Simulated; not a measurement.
The calculation used DFT PBEsol, scalar-relativistic, plane waves, PAW. Cutoff 420 eV, Γ-centred k meshes of 360 to 1728 points, fixed occupations in insulators, in metals Fermi–Dirac smearing of 0.15 eV (Gaussian, 0.2 eV, where magnetic), no spin polarisation. Values of metals depend on mesh and smearing. Spin–orbit coupling is left out. Each crystal stands at its own equilibrium volume, in the symmetry named; HfPbO3 has imaginary modes at Γ and would distort.

Order these crystals by the highest optical frequency at Γ (without the LO field), lowest first.
A. SrTl (Pm-3m, 2 atoms in the cell, 32.6 Å³/atom, Sr next to 8 Tl)
B. TePd (P6_3/mmc, 4 atoms in the cell, 21.0 Å³/atom, Te next to 6 Pd)
C. HfPbO3 (Pm-3m, 5 atoms in the cell, 14.0 Å³/atom, Hf next to 6 O)
D. SnSb (Fm-3m, 2 atoms in the cell, 28.3 Å³/atom, Sn next to 6 Sb)
E. Ge2Pt3 (Cmcm, 10 atoms in the cell, 16.0 Å³/atom, Ge next to 7 Pt)

Answers

D (84 cm⁻¹), A (91 cm⁻¹), B (184 cm⁻¹), E (241 cm⁻¹), C (569 cm⁻¹).

Cost: 5 timed runs behind this (PBEsol phonon) took 37 s to 38 min of wall time each (median 5.6 min), on 1 to 4 threads of various Arm Neoverse and Intel Xeon processors. The hosts were shared, and the program was a development build.
